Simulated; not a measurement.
**Trial inputs on AgSnSe$_{2}$**

The reference input for the program (plane-wave DFT with PAW):

```yaml
crystal:
  lattice:
    - [2.0231592655, 1.1680715465, 6.5099232625]
    - [-2.0231592655, 1.1680715465, 6.5099232625]
    - [0.0, -2.3361430931, 6.5099232625]
  atoms:
    - { symbol: Ag, position: [0.0, 0.0, 0.0] }
    - { symbol: Sn, position: [0.5, 0.5, 0.5] }
    - { symbol: Se, position: [0.74771884, 0.74771884, 0.74771884] }
    - { symbol: Se, position: [0.25228116, 0.25228116, 0.25228116] }
basis:
  ecutwfc: 420
kpoints:
  mp_grid: { grid: [6, 6, 6] }
hamiltonian:
  xc: pbe
scf:
  occupations: { method: gaussian, width: 0.1 }
output:
  forces: true
  stress: true
  eigenvalues: true
```

Command:

```bash
dft run input.yaml --threads 1 --pin off --max-ram 1331MiB --backend cpu --events-out ev --progress --plain --runs-dir out
```

The run converges in 6 SCF iterations on 32 irreducible k-points: pressure 1.46 GPa, largest force 0.082 eV/Å, no gap.

The inputs are trials, many of them unsound on purpose. Their numbers show the effect of the settings and aren't properties of the material. Each trial's input is given as a difference from the reference's; energies are extrapolated to zero smearing where there is one, and pressure is positive in compression.

**Question.** Trial 1:

```diff
 kpoints:
-  mp_grid: { grid: [6, 6, 6] }
+  mp_grid: { kspacing: 1.1 }
 scf:
-  occupations: { method: gaussian, width: 0.1 }
+  occupations: { method: tetrahedron_uncorrected }
```

What does the program give?

**Answer.** The run converges in 8 SCF iterations on 4 irreducible k-points: energy 296 meV per atom above the reference, pressure 5.26 GPa, largest force 0.104 eV/Å, no gap. It warns that the printed bands weren't solved further after the SCF.

**Question.** Trial 2:

```diff
 kpoints:
-  mp_grid: { grid: [6, 6, 6] }
+  mp_grid: { grid: [3, 7, 1] }
 scf:
-  occupations: { method: gaussian, width: 0.1 }
+  occupations: { method: cold, width: 0.0026 }
+  n_extra_bands: 2
 output:
+  dos: { projected: true }
```

What happens?

**Answer.** The run converges in 13 SCF iterations on 11 irreducible k-points: energy 15.8 meV per atom above the reference, pressure 1.61 GPa, largest force 0.130 eV/Å, no gap. It warns that the mesh lowers the symmetry.

**Question.** Trial 3:

```diff
 kpoints:
-  mp_grid: { grid: [6, 6, 6] }
+  mp_grid: { grid: [7, 1, 7] }
```

What happens?

**Answer.** The run converges in 7 SCF iterations on 16 irreducible k-points: energy 9.15 meV per atom above the reference, pressure 1.94 GPa, largest force 0.203 eV/Å, no gap. It warns that the mesh lowers the symmetry.

Cost: 4 timed runs behind this (PBE single point; inputs of 4 atoms) took 4.1 to 13 s of wall time each, on one thread (processor not recorded). The program was a development build.
